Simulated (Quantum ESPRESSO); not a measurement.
Runs of Quantum ESPRESSO 7.5 on BeSe. The structure is cubic, space group F-43m (No. 216). The conventional cell has a = 5.070 Å, b = 5.070 Å, c = 5.070 Å, α = 90.00°, β = 90.00°, γ = 90.00°. Se (site symmetry -43m) is surrounded by 4 Be at 2.20 Å. Be (site symmetry -43m) has 4 Se at 2.20 Å as nearest neighbours. 

```csv
level,potentials or basis,form of the LDA correlation,pressure (GPa)
WC,GBRV 1.5 PBE,-,(a)
PBE,GBRV 1.5 PBE,-,5.6
LDA,GBRV 1.5 LDA,PZ81,0.7
AM05,GBRV 1.5 PBE,-,3.8
BLYP,GBRV 1.5 PBE,-,8.8
PBEsol,GBRV 1.5 PBEsol,-,(b)
```

Alike in all rows: task dielectric tensor; no spin polarisation; cell as given; k mesh 6 × 6 × 6, shifted; cutoff (eV) 612; smearing fermi-dirac 0.05 eV.

Task: Fill in the values left out.

Result: (a) 3.7; (b) 3.1.

Caveats: the cell is more than 3 GPa from zero pressure, which shifts response properties (some runs); the potentials were made for another functional, which shifts forces and pressure (some runs).

Run times: 6 timed runs behind this (inputs of 2 atoms) took 2.1 to 2.3 min of wall time each (median 2.2 min), on one thread of Intel Xeon at 2.5 GHz (Skylake/Cascade Lake). The hosts were shared with other jobs.
